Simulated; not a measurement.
## TiRh: the effect of functional

The system is TiRh.

```
Rh Ti
1.0
     2.94762    0.00000    0.00000
     0.00000    2.94762    0.00000
     0.00000    0.00000    3.30472
Rh Ti
1 1
Direct
  0.00000 0.00000 0.00000
  0.50000 0.50000 0.50000
```

The cell isn't the ideal one: volume scaled by 0.96.

Alike in all runs:

- Program: an electronic-structure code
- Task: single point
- Potentials or basis: all-electron LAPW, scalar-relativistic
- Basis error allowed: 0.001 eV/atom
- k mesh: 9 × 9 × 8
- Occupations: fermi-dirac, width 0.05 eV
- Spin: no spin polarisation

**Question.** One run gave: pressure 5.5 GPa. Which functional did it use?
A. r2SCAN
B. PBEsol
C. LDA

**Answer.** A.

| functional | cutoff | pressure (GPa) |
| --- | --- | --- |
| LDA | 271 eV (chosen from the basis error) | -4.3 |
| PBEsol | 271 eV (chosen from the basis error) | 1.3 |
| r2SCAN | 272 eV (chosen from the basis error) | 5.5 |

Timing: 3 timed runs behind this (inputs of 2 atoms) took 17 to 21 s of wall time each, on one thread of Intel Xeon at 2.7 GHz. The hosts were shared, so the times are rough. The program was a development build.
